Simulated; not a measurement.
The following input was run with an electronic-structure code.

```yaml
crystal:
  lattice:
    - [4.5094935, 0.0, 0.0]
    - [0.0, 4.5094935, 0.0]
    - [0.0, 0.0, 4.5094935]
  atoms:
    - { symbol: Sc, position: [0.0, 0.5, 0.5] }
    - { symbol: Sc, position: [0.5, 0.5, 0.0] }
    - { symbol: Sc, position: [0.5, 0.0, 0.5] }
    - { symbol: Al, position: [0.0, 0.0, 0.0] }
    - { symbol: C, position: [0.5, 0.5, 0.5] }
basis:
  ecutwfc: 500
kpoints:
  mp_grid: { grid: [4, 4, 4] }
hamiltonian:
  xc: r2scan
scf:
  occupations: { method: gaussian, width: 0.1 }
output:
  forces: true
  stress: true
  eigenvalues: true
```

Command:
```bash
dft run input.yaml --threads 1 --pin off --max-ram 2560MiB --backend cpu --events-out ev --progress --plain --runs-dir out
```

These are results of DFT r2SCAN, scalar-relativistic, plane waves, PAW, not measurements.

Abridged output (final results; tables in files aren't shown):

```
SCF 1 converged in 7 iterations: F = -7217.359221 eV  dr2 = 9.30e-8
SCF converged after 7 iterations
Free energy (F): -7217.359221 eV
Harris-Foulkes:  -7217.359221 eV  (|F-HF|=4.63e-8)
Internal energy: -7217.353498 eV  (E = F + TS)
E sigma→0 (E₀):  -7217.356359 eV
Entropy (-TS):   -0.005723 eV (-1.145 meV/atom)
Fermi energy:    9.227487 eV
--- Per-component energies (eV) ---
  E_band       = -505.495922
  E_kinetic    = 895.161927
  E_local      = -2884.758198  (includes V_loc(G=0)·N_el)
  E_nonlocal   = 277.501518
  E_hartree    = 1034.978513
  E_xc         = -386.713643
  E_vxc        = -523.503055  (∫ρ·V_xc dr)
  E_paw        = -3464.550492  (= ΣΔE_a)
  E_vpaw       = -372.133659  (= ΣTr[D̂ρ^β])
  E_aug_tail   = 0.000019  (compensation charges beyond the density's cutoff)
  E_vtau       = 32.279998  (kinetic-family band-sum trace: ∫τ·v_τ [+ j·A + Jᵃ·Aᵃ] dr)
  E_ewald      = -2688.172783
  E_core_change = -0.800357  (= ΣΔE_core)
  E_smearing   = -0.005723  (= −TS)
--- Forces (eV/Å), atoms counted from 1 ---
  atom   1  Sc     0.00000000     0.00000000     0.00000000
  atom   2  Sc     0.00000000     0.00000000     0.00000000
  atom   3  Sc     0.00000000     0.00000000     0.00000000
  atom   4  Al     0.00000000     0.00000000     0.00000000
  atom   5  C      0.00000000     0.00000000     0.00000000
--- Stress (GPa, compression-positive) ---
       -0.423417       0.000000       0.000000
        0.000000      -0.423417       0.000000
        0.000000       0.000000      -0.423417
  P = ⅓ Tr σ = -0.4234 GPa (-4.234 kbar)
--- Band table (eV; the first three rows and the last of 10) ---
  k-point 0: bands = ["-41.9091", "-41.8244", "-41.8244", "-19.7083", "-19.7083", "-19.7083", "-19.5315", "-19.5315", "-19.5315", "-19.3228", "-19.3228", "-19.3228", "-1.6673", "3.2140", "8.1216", "8.1216", "8.1216", "8.8195", "8.8195", "9.4009", "9.4009", "9.4009", "11.7317", "11.7317", "11.7317"]
  k-point 1: bands = ["-41.8983", "-41.8352", "-41.8243", "-19.6800", "-19.6800", "-19.6689", "-19.5418", "-19.5418", "-19.5349", "-19.3772", "-19.3414", "-19.3414", "-1.3686", "3.4999", "6.8896", "7.9339", "7.9339", "8.3903", "9.0919", "9.0919", "9.2825", "9.6197", "11.0478", "11.7946", "11.9062"]
  k-point 2: bands = ["-41.8808", "-41.8526", "-41.8242", "-19.6395", "-19.6395", "-19.6047", "-19.5632", "-19.5632", "-19.5384", "-19.4563", "-19.3610", "-19.3610", "-1.0201", "3.7604", "6.4898", "7.0174", "7.7709", "7.7709", "8.8526", "8.8526", "9.9316", "9.9590", "11.3510", "11.3936", "12.2518"]
  k-point 9: bands = ["-41.8521", "-41.8521", "-41.8521", "-19.8386", "-19.7125", "-19.7125", "-19.7125", "-19.4238", "-19.4238", "-19.4238", "-19.2543", "-19.2543", "0.2958", "4.8822", "5.4977", "5.4977", "5.4977", "8.2837", "8.2837", "8.2837", "10.7057", "10.7057", "10.7057", "11.3869", "11.3869"]
```

The run converged.

The k mesh is coarse.

Timing: the r2SCAN single point behind this (5 atoms in its input) took 11 s of wall time on one thread (processor not recorded). The program was a development build.
